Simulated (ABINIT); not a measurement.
## ZnO (zincite) in ABINIT: convergence with pawecutdg

ZnO (zincite):

```
Zn O
1.0
     3.24931    0.00000    0.00000
    -1.62465    2.81398    0.00000
     0.00000    0.00000    5.20571
Zn O
2 2
Direct
  0.66956 0.34131 0.99236
  0.31933 0.65159 0.51416
  0.33169 0.67654 0.88788
  0.68061 0.33513 0.38486
```

The cell isn't the ideal one: atoms moved at random, drawn with an rms of 0.05 Å.

```yaml
Program: ABINIT 10.8.3 (patched build)
Task: single point
Functional: LDA
Potentials_or_basis: JTH PAW LDA v2.0
Cutoff: 626 eV
k_mesh: 6 × 6 × 4
Occupations: cold (ABINIT), width 0.1 eV
Spin: no spin polarisation
```

These are the settings of the first run; the series varies pawecutdg, with any setting tied to it.

Hardware: 1 thread of Arm Neoverse V1, with other jobs on the host.

```
pawecutdg  energy less the tightest run (meV/atom)  largest force (eV/Å)  SCF cycles  CPU time (s)  peak memory (GiB)
    23 Ha                                     0.59                 0.923          35           260               0.15
     27.6                                     0.18                 0.920          34           260               0.15
     34.5                                     0.13                 0.917          34           260               0.16
     41.4                                     0.04                 0.919          35           270               0.16
     50.6                                    -0.02                 0.918          34           260               0.16
     62.1                                     0.00                 0.916          34           260               0.18
     75.9                                     0.00                 0.916          36           270               0.19
```

Against the tightest run, the energy stays within 1 meV/atom from 23 Ha on; the largest force stays within 0.005 eV/Å from 27.6 on. The tightest run that finished is the yardstick and may itself not be fully converged.

Caveat, for the tightest run too: the atomic spheres overlap.
